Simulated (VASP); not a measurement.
# GaS: options of its dispersion term

GaS, P6_3/mmc (no. 194), 8 atoms in the cell. PBE with TS with self-consistent screening; PAW potentials Ga_d, S (PBE set). VASP 6.6.1.

Wanted: energy within 2 meV/atom; pressure within 0.1 GPa.

POSCAR:
```
GaS
1.0
    3.5850000000      0.0000000000      0.0000000000
   -1.7925000000      3.1047010726      0.0000000000
    0.0000000000      0.0000000000     15.5000000000
Ga S
4 4
Direct
    0.6666666667      0.3333333333      0.8300000000
    0.3333333333      0.6666666667      0.3300000000
    0.6666666667      0.3333333333      0.6700000000
    0.3333333333      0.6666666667      0.1700000000
    0.6666666667      0.3333333333      0.4000000000
    0.3333333333      0.6666666667      0.9000000000
    0.6666666667      0.3333333333      0.1000000000
    0.3333333333      0.6666666667      0.6000000000
```

## Self-consistent screening

| Self-consistent screening | Energy less reference (meV/atom) | Pressure (GPa) | SCF iterations | Time (s) |
|---|---|---|---|---|
| default | 0.0 | 0.66 | 18 | 134 |
| SCSRAD = 30 | -0.7 | 0.64 | 18 | 103 |
| SCSRAD = 60 | -0.1 | 0.66 | 18 | 105 |
| LSCALER0 = F | 92.1 | 2.43 | 18 | 130 |

Chosen: default; no other choice that stays within half of the tolerance saves 30 % of the time.

## The input

INCAR:
```
SYSTEM = GaS
  ALGO = Normal
  EDIFF = 1E-7
  ENCUT = 520
  ISIF = 2
  ISMEAR = 0
  IVDW = 2
  LASPH = .TRUE.
  LCHARG = .FALSE.
  LREAL = .FALSE.
  LVDWSCS = .TRUE.
  LWAVE = .FALSE.
  NELM = 100
  PREC = Accurate
  SIGMA = 0.02
```

KPOINTS:
```
k-points
0
Gamma
  6 6 2
```

Commands:
```
cat potpaw_PBE.64/Ga_d/POTCAR potpaw_PBE.64/S/POTCAR > POTCAR
mpirun -np 1 vasp_std > vasp.out
```

Limits: the k mesh, the cutoff and the smearing weren't tested, and some of these options change the model, not its accuracy.

The chosen input took VASP 6.6.1 134 s on 1 core (AMD EPYC 9R45 (Zen 5)), a shared host.
